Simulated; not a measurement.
InPt3 (Yixunite):

```xyz
4
Lattice="3.9880 0.0000 0.0000 0.0000 3.9880 0.0000 0.0000 0.0000 3.9880" Properties=species:S:1:pos:R:3 pbc="T T T"
Pt    1.9940    0.0000    1.9940
Pt    0.0000    1.9940    1.9940
Pt    1.9940    1.9940    0.0000
In    0.0000    0.0000    0.0000
```

| Property | Result |
| --- | --- |
| Program | unnamed code |
| Task | single point |
| Functional | PBEsol |
| Potentials or basis | built-in PAW |
| Cutoff | 420 eV (not typed: the program's choice for these potentials) |
| k mesh | 7 × 7 × 7 |
| Occupations | fermi-dirac, width 0.05 eV |
| Spin | no spin polarisation |

On this cell: pressure 0.9 GPa; largest force zero by symmetry; band gap on the k mesh none (metal or under the smearing width).

The same run follows on a disturbed copy (atoms moved at random, drawn with an rms of 0.05 Å):

```
Pt In
1.0
     3.98800    0.00000    0.00000
     0.00000    3.98800    0.00000
     0.00000    0.00000    3.98800
Pt In
3 1
Direct
  0.50603 0.98981 0.50909
  0.99686 0.49858 0.50899
  0.50158 0.50042 0.00604
  0.00379 0.99800 0.98825
```

Problem. What changes?

Solution. The energy (extrapolated to zero smearing) moves by +11.0 meV/atom; pressure 1.4 GPa; largest force 0.724 eV/Å; band gap on the k mesh none (metal or under the smearing width).

Forces on the atoms (eV/Å):
```
Pt  -0.239  0.414 -0.490
Pt   0.290 -0.238 -0.486
Pt  -0.101 -0.290  0.262
In   0.050  0.115  0.713
```

Stress tensor (GPa, compression positive):
```
 1.39 -0.11  0.06
-0.11  1.44 -0.02
 0.06 -0.02  1.41
```

Caveats: the PAW data sets come from PBE, with cores solved anew for the run's functional, which leaves a small shift of forces and pressure.

Of two timed runs behind this (PBEsol single point; inputs of 4 atoms), the shorter needed 3.2 s of wall time and the longer 21 s, on one thread of Intel Xeon at 2.3 GHz. Launch command: `dft run input.yaml --threads 1 --pin off --max-ram 3584MiB --backend cpu --events-out ev --progress --plain --runs-dir out`. The hosts were shared with other jobs. The program was a development build.
